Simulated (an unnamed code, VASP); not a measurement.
Mn in VASP and in the unnamed code

```
CELL_PARAMETERS angstrom
2.48365 0.00000 0.00000
-1.24182 2.15090 0.00000
0.00000 0.00000 4.02620
ATOMIC_POSITIONS crystal
Mn 0.66667 0.33333 0.75000
Mn 0.33333 0.66667 0.25000
```

This isn't the form of Mn at room conditions, which is a 58-atom cubic cell.

Alike in both runs: task single point; functional PBE; k mesh 21 × 21 × 12; occupations gaussian, width 0.15 eV; no spin polarisation.

|  | VASP | unnamed code |
| --- | --- | --- |
| version | VASP 6.6.1 | unnamed code |
| potentials or method | VASP PAW PBE potentials, release 64 (Mn_pv) | scalar-relativistic, plane waves, PAW |
| plane-wave cutoff (eV) | 520 | 420 |
| valence electrons in the cell | 26 | 30 |

|  | VASP | unnamed code | unnamed code less VASP |
| --- | --- | --- | --- |
| gap on the k mesh at the Fermi level (eV) | none | none | - |
| pressure (GPa) | -1.3 | -1.2 | +0.14 |
| largest component of the traceless stress (GPa) | 0.59 | 0.51 | -0.078 |

A gap of «none» marks a metal or a gap that the smearing closes. The functional is the same, so the differences come from potentials, cutoffs and numerics. The two sets of potentials don't hold the same shells in valence.

Caveats: the run has no spin polarisation. Spin polarisation is off, so any magnetic state and its effect on volume and gap are missing.
